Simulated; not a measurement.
**Structure relaxation of V₂H**

Level of theory: DFT PBE, scalar-relativistic, plane waves, PAW. Cutoff 420 eV, Γ-centred k mesh, Gaussian smearing, no spin polarisation in the final step.

The start is a database structure of V₂H, space group C2/m (No. 12).

```yaml
crystal:
  lattice:
    - [2.23000, -1.50000, 0.00000]
    - [2.23000, 1.50000, 0.00000]
    - [-0.42747, 0.00000, 4.43947]
  atoms:
    - { symbol: V, position: [0.75000, 0.75000, 0.75000] }
    - { symbol: V, position: [0.25000, 0.25000, 0.25000] }
    - { symbol: H, position: [0.50000, 0.50000, 0.00000] }
```

Steps on the 8×8×4 mesh (3 atoms). 5 of 6 steps are shown, and the free energy counts from the last. Trial steps that were taken back and renewals of the plane-wave basis can be among the rows.

```
step  ΔF (meV/atom) V (Å³/atom) P (GPa) largest force component (eV/Å)
   1           83.1         9.90    -1.76                           1.466
   2           22.9         9.32     7.48                           0.367
   3            0.7         9.64     0.02                           0.123
   4           -0.1         9.63     0.09                           0.033
   6            0.0         9.63    -0.02                           0.005
```

A final relaxation ran on a 18×18×10 mesh. The relaxed crystal, C2/m (No. 12):

Space group C2/m (No. 12). a = 4.435 Å, b = 2.952 Å, c = 4.454 Å, α = 90.00°, β = 97.14°, γ = 90.00°
| atom | site | symmetry | x | y | z |
| --- | --- | --- | --- | --- | --- |
| V | 4i | m | 0.7703 | 0.0000 | 0.7321 |
| H | 2b | 2/m | 0.5000 | 0.0000 | 0.0000 |

```yaml
Volume_per_atom: 9.64 Å³
Density: 5.91 g/cm³
Energy_over_the_elements: -0.14 eV/atom
Gap_on_the_18×18×10_mesh: 0 eV (a metal)
```

The zero of energy is the elements' standard structures at the same level (H₂ as a molecule); no fitted shifts are applied.

The final run used a 18×18×10 mesh on its 3-atom cell and 0.10 eV smearing. The k mesh leaves about 4 meV/atom of noise in metals.

A structure relaxed within its symmetry needn't be a true minimum.

Cost: 3 runs of about 1.8 core-minutes in all, on Intel Xeon Platinum 8488C (Sapphire Rapids) (shared hosts).